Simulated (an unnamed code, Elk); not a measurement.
## Do Elk and the unnamed code agree on MgRh (Pm-3m)?

```
Mg Rh
1.0
     3.09920    0.00000    0.00000
     0.00000    3.09920    0.00000
     0.00000    0.00000    3.09920
Mg Rh
1 1
Direct
  0.00000 0.00000 0.00000
  0.50000 0.50000 0.50000
```

Cell and positions are as listed in the database, not relaxed. Both programs use LDA, scalar-relativistic bands, a 10×10×10 mesh for the density and a 16×16×16 mesh for the levels. Elk 11.2.3 with local patches: APW+lo, RKmax 7.5, extra and conduction local orbitals on the fine mesh. The unnamed code: LAPW with a basis error target of 1 meV/atom.

Task: How do the interband spectra along x compare, as means of ε₂ over windows of 3 eV (independent particles; Gaussian lines of σ = 0.15 eV in the unnamed code, Lorentzian lines of half width 0.19 eV in Elk)?

Result: 

```json
{"window (eV)": "3 to 6", "Elk": "5.56", "unnamed code": "5.69", "unnamed code/Elk": "1.02"}
{"window (eV)": "6 to 9", "Elk": "2.76", "unnamed code": "2.67", "unnamed code/Elk": "0.97"}
{"window (eV)": "9 to 12", "Elk": "3.63", "unnamed code": "3.78", "unnamed code/Elk": "1.04"}
{"window (eV)": "12 to 15", "Elk": "1.74", "unnamed code": "1.70", "unnamed code/Elk": "0.98"}
{"window (eV)": "15 to 18", "Elk": "1.21", "unnamed code": "1.20", "unnamed code/Elk": "0.99"}
{"window (eV)": "18 to 21", "Elk": "1.03", "unnamed code": "1.05", "unnamed code/Elk": "1.02"}
{"window (eV)": "21 to 24", "Elk": "0.68", "unnamed code": "0.66", "unnamed code/Elk": "0.98"}
```

Lorentzian tails move some weight between windows, most of all next to a gap or a strong peak.

Task: And the Drude plasma energy along x?

Result: Elk's sum at the mesh points (smearing 0.19 eV) gives 6.91 eV, the unnamed code's at the mesh points (smearing 0.027 eV) 7.67 eV, and a sum over the unnamed code's slopes with each state quadratic over its cell 7.19 eV. Sums at mesh points hang on mesh and smearing, so their spread is mostly sampling and not basis.

Keep in mind: these sums move with the mesh, by several per cent and more for small sheets.

Wall time with 2 atoms in the input: LDA band structure in the unnamed code, 37 s on one thread of Intel Xeon 6975P-C (Granite Rapids). Time covers all that its run computed. The hosts were shared, so the times are rough. The unnamed code was a development build.
